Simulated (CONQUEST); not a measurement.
# BaO (Fm-3m) in CONQUEST: further runs

One crystal, BaO, is run at these levels: PBE; tasks: single point.

All numbers are computed with CONQUEST 1.3; they aren't measurements. Logs are shortened: lines on timing, memory, paths and dates and some standing lists are left out, and cuts for length are marked.

## 1. The undisturbed crystal

It takes space group Fm-3m (No. 225, cubic). The conventional cell has a = 5.500 Å, b = 5.500 Å, c = 5.500 Å, α = 90.00°, β = 90.00°, γ = 90.00°. Ba (site symmetry m-3m) is surrounded by 6 O at 2.75 Å. Around O (site symmetry m-3m) lie 6 Ba at 2.75 Å.

## 2. Single point, PBE (atoms moved at random, drawn with an rms of 0.05 Å)

Conquest_input

```
IO.Title BaO
IO.Coordinates coords.dat
IO.FractionalAtomicCoords T
IO.Iprint 2
IO.Iprint_init 1
General.NumberOfSpecies 2
General.PseudopotentialType hamann
AtomMove.TypeOfRun static
AtomMove.FullStress T
Grid.GridCutoff 150
DM.SolutionMethod diagon
Diag.MPMesh T
Diag.GammaCentred T
Diag.MPMeshX 7
Diag.MPMeshY 7
Diag.MPMeshZ 5
Diag.kT 0.00183747
minE.SCTolerance 1e-6
SC.MaxIters 100
IO.AtomChargeOutput T
%block ChemicalSpeciesLabel
1 137.330 Ba
2 16.000 O
%endblock
```

coords.dat

```
    7.3493098661     0.0000000000     0.0000000000
    0.0000000000     7.3493098661     0.0000000000
    0.0000000000     0.0000000000    10.3934936854
4
  0.0050710000   0.9886600000   0.9990760000 1 T T T
  0.5050710000   0.4886600000   0.4990760000 1 T T T
  0.0079630000   0.9985450000   0.5047750000 2 T T T
  0.5079630000   0.4985450000   0.0047750000 2 T T T
```

Potentials or basis: PseudoDojo NC PBE, SZP, grid cutoff 150 Ha.

Run with:

```bash
$ OMP_NUM_THREADS=1 Conquest
```

Log:

```text
Simulation cell dimensions:     7.3493 a0 x     7.3493 a0 x    10.3935 a0

      Atomic coordinates (a0)
         Atom         X         Y         Z  Species
            1    0.0373    7.2660   10.3839        1
            2    3.7119    3.5913    5.1871        1
            3    0.0585    7.3386    5.2464        2
            4    3.7332    3.6640    0.0496        2

         Monkhorst-Pack mesh:   7 x   7 x   5 gamma-centred
        This calculation includes non-local pseudopotentials,
         with a maximum core radius of     10.78210748

    Job title: BaO
    Job to be run: static calculation

[... 5 lines left out ...]
      Using Fermi-Dirac smearing

    Integration grid size:     48 x   48 x   60

    Integration grid spacing:  0.153 a0 x 0.153 a0 x 0.173 a0

    Number of species:  2
    --------------------------------------------------------
    |   #  mass (au)  Charge (e)  SF Rad (a0)  NSF  Label  |
    --------------------------------------------------------
    |   1    137.330      10.000       11.086   13  Ba     |
    |   2     16.000       6.000        5.197    9  O      |
    --------------------------------------------------------
          SCF tolerance:                 0.00000100
          SCF iterations:               100

    The functional used will be GGA PBE96

           radial cut-off to be used is taken to be max PAO cut-off radius for this species:   10.782107

           greatest ang. mom. for making density from PAOs:  2

           radial cut-off to be used is taken to be max PAO cut-off radius for this species:    4.914330

           greatest ang. mom. for making density from PAOs:  2
    Minimum blocs/proc is     2160. Maximum blocs/proc is     2160
    set_atom_dens: In set_atomic_density, electrons :      32.000000000000
 matrix_size & matrix_size_padH =           44          44

    Screened ion int: energy:     -64.149862548491 Ha

    new_SC_potl: Starting.  Tolerance:  0.10000E-05

    PulayMixSC: Starting Pulay mixing, A_up =  0.500 A_dn =  0.500
    PulayMixSC: Spin non-polarised calculation.
          Harris-Foulkes Energy            :       -89.582197659696675 Ha
          (TS=0 as O(N) or entropic contribution is negligible)
          DFT Total Energy                 :       -89.009756162776924 Ha
          Total number of electrons        :        32.000000000000277
    PulayMixSC: Pulay iteration     1 residual:              0.10189E-01
          Harris-Foulkes Energy            :       -89.528557816088721 Ha
          GroundState Energy (E-(1/2)TS)   :       -89.528662789656053 Ha
          Free Energy (E-TS)               :       -89.528767763223385 Ha
          DFT Total Energy                 :       -88.796073745309897 Ha
          Total number of electrons        :        31.999996656322686
    PulayMixSC: Pulay iteration     2 residual:              0.12495E-01
          Harris-Foulkes Energy            :       -89.406221422850123 Ha
          (TS=0 as O(N) or entropic contribution is negligible)
          DFT Total Energy                 :       -89.387433953807204 Ha
          Total number of electrons        :        31.999978246626579
    PulayMixSC: Pulay iteration     3 residual:              0.17242E-02
          Harris-Foulkes Energy            :       -89.412915765557671 Ha
          GroundState Energy (E-(1/2)TS)   :       -89.412915789013567 Ha
          Free Energy (E-TS)               :       -89.412915812469464 Ha
          DFT Total Energy                 :       -89.359868773321068 Ha
          Total number of electrons        :        31.999953295218059
    PulayMixSC: Pulay iteration     4 residual:              0.32401E-02
          Harris-Foulkes Energy            :       -89.401639451370471 Ha
          (TS=0 as O(N) or entropic contribution is negligible)
          DFT Total Energy                 :       -89.401546997171721 Ha
          Total number of electrons        :        31.999951954713374
    PulayMixSC: Pulay iteration     5 residual:              0.14115E-03
          Harris-Foulkes Energy            :       -89.401617999816978 Ha
          (TS=0 as O(N) or entropic contribution is negligible)
          DFT Total Energy                 :       -89.401617985925384 Ha
          Total number of electrons        :        31.999952499661109
    PulayMixSC: Pulay iteration     6 residual:              0.21749E-05
          Harris-Foulkes Energy            :       -89.401618006173976 Ha
          (TS=0 as O(N) or entropic contribution is negligible)
          DFT Total Energy                 :       -89.401617938028011 Ha
          Total number of electrons        :        31.999952828224199
    PulayMixSC: Pulay iteration     7 residual:              0.34489E-05
          Harris-Foulkes Energy            :       -89.401617990240169 Ha
          (TS=0 as O(N) or entropic contribution is negligible)
          DFT Total Energy                 :       -89.401617990148196 Ha
          Total number of electrons        :        31.999952909498596
    PulayMixSC: Pulay iteration     8 residual:              0.18938E-06
    PulayMixSC: Reached SCF tolerance of  0.18938E-06 after      8 iterations
      | Number of electrons      =        31.999953
      |* band energy as 2Tr[K.H] =       -21.904573767120997 Ha
      |  screened ion-ion energy =       -64.149862548491058 Ha
      |  Ha correction           =        -1.473518865036858 Ha
      |  XC correction           =        -1.873656230939097 Ha
      |* Harris-Foulkes energy   =       -89.401617990240169 Ha
      |* DFT total energy        =       -89.401617990148196 Ha
      |  estimated accuracy      =        -0.000000000091973 Ha

    force: Forces on atoms (Ha/a0)
    force:  Atom   X              Y              Z
    force:     1  -0.0000301780   0.0007590868   0.0007225860
    force:     2  -0.0000301780   0.0007590868   0.0007225860
    force:     3  -0.0005287574  -0.0006754084  -0.0003266076
    force:     4  -0.0005287574  -0.0006754084  -0.0003266076

    force: Maximum force :        0.00075909(Ha/a0) on atom         2 in y direction
    force: Force Residual:        0.00098531 Ha/a0
    force: Total stress:         -5.89790496    -0.03526464    -0.00336700 GPa
                            -0.03526464    -5.90899221     0.00310077
                            -0.00336700     0.00310077    -6.13469546
    force: Average pressure:      5.98053087 GPa

    force: Finished force
    get_E_and_F: Change in energy during last step of electronic optimisation:  0.15934E-07

    BIBLIOGRAPHY: Please consider citing the following references in the conquest.bib file

    CONQUEST:         Bowler2002pt, Miyazaki2004, Nakata2020
    Basis:            Bowler2019
    DM:               Bowler:2006xr
    Pseudopotentials: Hamann2013, Bowler2019
    XC functional:    Perdew1996
```

Wall time 96 s (1 thread of Intel Xeon Platinum 8488C (Sapphire Rapids), shared host); peak memory 1.4 GiB.

Results:

```
Pressure               : 6.0 GPa
Band gap on the k mesh : 1.58 eV
Mulliken charges       : Ba +0.63; O -0.63 e
```

Caveat: the atomic basis is small; Mulliken charges move with the basis; the real-space grid is too coarse here: the forces don't sum to zero and aren't listed, and the energy moves when atoms move against the grid; spin-orbit coupling is left out, which moves the levels of the heavy elements; an odd mesh through Γ misses points on the zone boundary, where band edges often lie; the basis of atomic orbitals isn't converged, which shifts pressures, moduli and gaps.

## 3. Single point, PBE (atoms moved at random, drawn with an rms of 0.05 Å)

Conquest_input is that of step 2.

coords.dat is that of step 2.

Potentials or basis: PseudoDojo NC PBE, SZ, grid cutoff 150 Ha.

Run with:

```bash
$ OMP_NUM_THREADS=1 Conquest
```

Run time: 24 s. Hardware: 1 thread of Intel Xeon Platinum 8488C (Sapphire Rapids), shared host; peak memory 0.57 GiB.

The run converged. Its results:

- Free energy: -2418.8412 eV
- Pressure: 21.7 GPa
- Largest force: 0.308 eV/Å
- Band gap on the k mesh: none (metal or under the smearing width)
- Mulliken charges: Ba +1.08; O -1.08 e

Forces in eV/Å, atoms in the order of the input:
```
Ba   0.068  0.235  0.187
Ba   0.068  0.235  0.187
O   -0.085 -0.227 -0.168
O   -0.085 -0.227 -0.168
```

Caveat: the atomic basis is small; Mulliken charges move with the basis; the basis of atomic orbitals isn't converged, which shifts pressures, moduli and gaps. The run has no spin-orbit coupling, so splittings on Ba are missing.
